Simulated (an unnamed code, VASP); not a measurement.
This is a calculation of GaP for VASP 6.6.1.

INCAR

```
SYSTEM = GaP
ALGO = Fast
EDIFF = 1E-6
EDIFFG = -0.01
ENCUT = 600
GGA = RE
IBRION = 2
ISIF = 3
ISMEAR = -1
IVDW = 13
LASPH = .TRUE.
LCHARG = .FALSE.
LREAL = .FALSE.
LWAVE = .FALSE.
NELM = 60
NSW = 40
PREC = Accurate
SIGMA = 0.05
```

Contents of KPOINTS:

```
k-points
0
G
  8 8 4
  0 0 0
```

Contents of POSCAR:

```
GaP
1.0
    3.8417188846      0.0000000000      0.0000000000
   -1.9208594423      3.3270261483      0.0000000000
    0.0000000000      0.0000000000      6.3329327300
Ga P
2 2
Direct
    0.3333333333      0.6666666667      0.0000544900
    0.6666666667      0.3333333333      0.5000544900
    0.3333333333      0.6666666667      0.3739455100
    0.6666666667      0.3333333333      0.8739455100
```

Potentials or basis: VASP PAW PBE potentials, release 64 (Ga_d, P).

Launch:

```bash
$ cat potpaw_PBE.64/Ga_d/POTCAR potpaw_PBE.64/P/POTCAR > POTCAR
$ mpirun -np 1 vasp_std > vasp.out
```

Question: Set up the same calculation for the unnamed code. Potentials there: unnamed-code PAW.

Answer: As run (the cutoff follows the program's own potentials):

File input.yaml:

```yaml
crystal:
  lattice:
    - [3.8417188846, 0.0, 0.0]
    - [-1.9208594423, 3.3270261483, 0.0]
    - [0.0, 0.0, 6.33293273]
  atoms:
    - { symbol: Ga, position: [0.3333333333, 0.6666666667, 5.449e-05] }
    - { symbol: Ga, position: [0.6666666667, 0.3333333333, 0.50005449] }
    - { symbol: P, position: [0.3333333333, 0.6666666667, 0.37394551] }
    - { symbol: P, position: [0.6666666667, 0.3333333333, 0.87394551] }
hamiltonian:
  xc: revpbe
  pseudopotentials: { kind: paw }
  dispersion: d4
kpoints:
  mp_grid: { grid: [8, 8, 4] }
scf:
  occupations: { method: fermi_dirac, width: 0.05 }
output:
  forces: true
  stress: true
relax:
  f_tol: 0.01
  max_steps: 40
  cell: { stress_tol: 0.05 }
```

Potentials or basis: unnamed-code PAW.

Run with:

```bash
$ dft run input.yaml --threads 2 --pin off --max-ram 5632MiB --backend cpu --events-out ev --progress --plain --runs-dir out
```

Both were run:

|  | VASP | unnamed code | unnamed code less VASP |
| --- | --- | --- | --- |
| relaxed volume (Å³/atom) | 19.76 | 19.74 | -0.025 |
| relaxed cell length with the largest relative difference (Å) | 3.810 | 3.808 | -0.0019 |
| energy change over the relaxation (meV/atom) | -4 | -3 | +0.4 |

Caveats: the PAW data sets were made with another functional, which shifts forces and pressure a little (VASP); the plane-wave basis is chosen anew once the cell has moved, so the energies of steps on either side of that aren't comparable (unnamed code); the PAW data sets come from PBE, with cores solved anew for the run's functional, which leaves a small shift of forces and pressure (unnamed code). A k mesh can miss the band edges.

How long it took:

- unnamed code: 3.4 s of wall time on 2 threads of an AMD EPYC 9R45 (Zen 5), started by `dft run input.yaml --threads 2 --pin off --max-ram 5632MiB --backend cpu --events-out ev --progress --plain --runs-dir out`.

Each run was timed once on a shared host, so it is rough. The unnamed code's time covers its whole relaxation, of 5 steps. The unnamed code was a development build. These times show the scale of the cost.
